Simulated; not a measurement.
# NbInS2: what changed settings do

All trials start from this input:

```yaml
crystal:
  lattice:
    - [3.3388606147, 0.0, 0.0]
    - [-1.6694303073, 2.891538112, 0.0]
    - [0.0, 0.0, 8.74560753]
  atoms:
    - { symbol: Nb, position: [0.66666667, 0.33333333, 0.5] }
    - { symbol: In, position: [0.33333333, 0.66666667, 0.0] }
    - { symbol: S, position: [0.33333333, 0.66666667, 0.67894648] }
    - { symbol: S, position: [0.33333333, 0.66666667, 0.32105352] }
basis:
  ecutwfc: 420
kpoints:
  mp_grid: { grid: [6, 6, 2] }
hamiltonian:
  xc: pbe
scf:
  occupations: { method: gaussian, width: 0.1 }
output:
  forces: true
  stress: true
  eigenvalues: true
```

Command:

```bash
dft run input.yaml --threads 1 --pin off --max-ram 1331MiB --backend cpu --events-out ev --progress --plain --runs-dir out
```

The run converges in 7 SCF iterations on 14 irreducible k-points: pressure 0.18 GPa, largest force 0.173 eV/Å, no gap.

Settings here are deliberately varied, not converged. Each trial's input is given as a difference from the reference's; energies are extrapolated to zero smearing where there is one, and pressure is positive in compression.

Question: Trial 1 (volume scaled):

```diff
 crystal:
   lattice:
-    - [3.3388606147, 0.0, 0.0]
-    - [-1.6694303073, 2.891538112, 0.0]
-    - [0.0, 0.0, 8.74560753]
+    - [3.6440087124, 0.0, 0.0]
+    - [-1.8220043562, 3.1558041166, 0.0]
+    - [0.0, 0.0, 9.5448938163]
 basis:
+  ecutrho_ratio: 1
 kpoints:
-  mp_grid: { grid: [6, 6, 2] }
+  mp_grid: { grid: [2, 4, 3] }
 scf:
+  max_iter: 100
```

What does the program give?

Answer: The run converges in 10 SCF iterations on 10 irreducible k-points: energy 241 meV per atom above the reference, pressure -9.76 GPa, largest force 2.611 eV/Å, no gap. It warns that the density cutoff lies under the recommended one; that the mesh lowers the symmetry.

Question: Trial 2:

```diff
 kpoints:
+  mesh: [4, 4, 4]
 hamiltonian:
-  xc: pbe
+  xc: lda
 scf:
+  max_iter: 97
```

What happens?

Answer: The program refuses the input:

```text
Error: YAML parse error: error: line 15 column 3: unknown field `mesh`, expected one of mp_grid, list, band_path, initial_grid, further_shifts
```

Next try, without the unknown key:

```diff
 kpoints:
-  mesh: [4, 4, 4]
```

The run converges in 6 SCF iterations on 14 irreducible k-points: pressure -5.79 GPa, largest force 0.501 eV/Å, no gap.

Question: Trial 3 (volume scaled):

```diff
 crystal:
   lattice:
-    - [3.3388606147, 0.0, 0.0]
-    - [-1.6694303073, 2.891538112, 0.0]
-    - [0.0, 0.0, 8.74560753]
+    - [3.457052292, 0.0, 0.0]
+    - [-1.728526146, 2.9938951071, 0.0]
+    - [0.0, 0.0, 9.0551915895]
 output:
-  stress: true
+  stress: false
```

How does this run end?

Answer: The run converges in 7 SCF iterations on 14 irreducible k-points: energy 59.1 meV per atom above the reference, largest force 1.175 eV/Å, no gap.

Question: Trial 4:

```diff
 scf:
-  occupations: { method: gaussian, width: 0.1 }
+  occupations: { method: fermi_dirac, width: 0.18 }
```

How does this run end?

Answer: The run converges in 7 SCF iterations on 14 irreducible k-points: energy 1.72 meV per atom above the reference, pressure 0.33 GPa, largest force 0.150 eV/Å, no gap.

Question: Trial 5:

```diff
 basis:
-  ecutwfc: 420
+  ecutwfc: 40
 scf:
+  max_iter: 62
```

What happens?

Answer: The run converges in 15 SCF iterations on 14 irreducible k-points: energy 208 eV per atom above the reference, pressure -675 GPa (unreliable at so low a cutoff), largest force 0.854 eV/Å (unreliable too), no gap. It warns that the cutoff lies under the recommended one, 420 eV for these potentials.

Question: Trial 6:

```diff
 basis:
-  ecutwfc: 420
+  ecutwfc: "11 Ha"
 kpoints:
+  band_path: { path: [[0, 0, 0], [0.5, 0, 0], [0.5, 0.5, 0.5]], npoints: 8 }
 output:
-  stress: true
+  stress: false
```

What does the program give?

Answer: The run converges in 7 SCF iterations on 14 irreducible k-points: energy 31.3 meV per atom above the reference, largest force 0.162 eV/Å, no gap. It warns that the cutoff lies under the recommended one, 420 eV for these potentials.

Question: Trial 7:

```diff
 basis:
+  ecutrho_ratio: 8
 scf:
-  occupations: { method: gaussian, width: 0.1 }
+  occupations: { method: fermi_dirac, width: 0.36 }
```

How does this run end?

Answer: The run converges in 7 SCF iterations on 14 irreducible k-points: energy 1.29 meV per atom above the reference, pressure 1.03 GPa, largest force 0.167 eV/Å, no gap.

Question: Trial 8:

```diff
 scf:
-  occupations: { method: gaussian, width: 0.1 }
+  occupations: { method: cold, width: 0 }
+  n_extra_bands: 5
+  max_iter: 80
+  convergence: { dr2_threshold: "1e-9 eV" }
```

What happens?

Answer: The run converges in 9 SCF iterations on 14 irreducible k-points: energy 21.2 meV per atom above the reference, pressure -0.34 GPa, largest force 0.086 eV/Å, no gap. It warns that bands overlap at the filling; that the bands looked metallic on the way; that the SCF threshold is loose for the stress.

Wall times with 4 atoms in the input, where recorded: LDA single point, 5.5 s; PBE single point (8 runs), 2.8 to 8.6 s each. They ran on one thread (processor not recorded). This isn't a like-for-like benchmark. The program was a development build.
